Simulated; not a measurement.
# How far is PAW off for CsH?

```
Cs H
1.0
     0.00000    3.18800    3.18800
     3.18800    0.00000    3.18800
     3.18800    3.18800    0.00000
Cs H
1 1
Direct
  0.00000 0.00000 0.00000
  0.50000 0.50000 0.50000
```

Atoms are numbered in the order listed.

The cell is COD entry 9008622, as deposited and not checked against the literature; nothing was relaxed.

No spin–orbit coupling, which matters for the heavy atoms here.

All numbers are computed: DFT, r2SCAN, PAW with the program's default frozen-core files, scalar-relativistic; DFT, r2SCAN, all-electron LAPW, scalar-relativistic.

For PAW: a Γ-centred 8×8×8 k mesh, Fermi–Dirac smearing of 0.02 eV, cutoff 500 eV, no spin polarisation; the PAW files were made with PBE, and the program remakes their frozen cores for this functional. LAPW targets a basis error of 0.5 meV/atom. The runs share mesh, smearing and spin set-up. Plane-wave (PAW) pressures include the program's estimate of the Pulay term.

Stress and pressure are positive in compression.

Levels count from the top of the valence band.

```tsv
quantity	PAW	LAPW
pressure (GPa)	0.01	0.01
band gap (eV)	2.681	2.679
highest filled level at U (eV)	-0.752	-0.753
lowest empty level at U (eV)	3.831	3.830
highest filled level at Γ (eV)	-1.635	-1.636
lowest empty level at Γ (eV)	5.704	5.703
```

Of two timed runs behind this (inputs of 2 atoms), the shorter needed 3.7 s of wall time and the longer 4.1 s, on one thread (processor not recorded). The program was a development build.
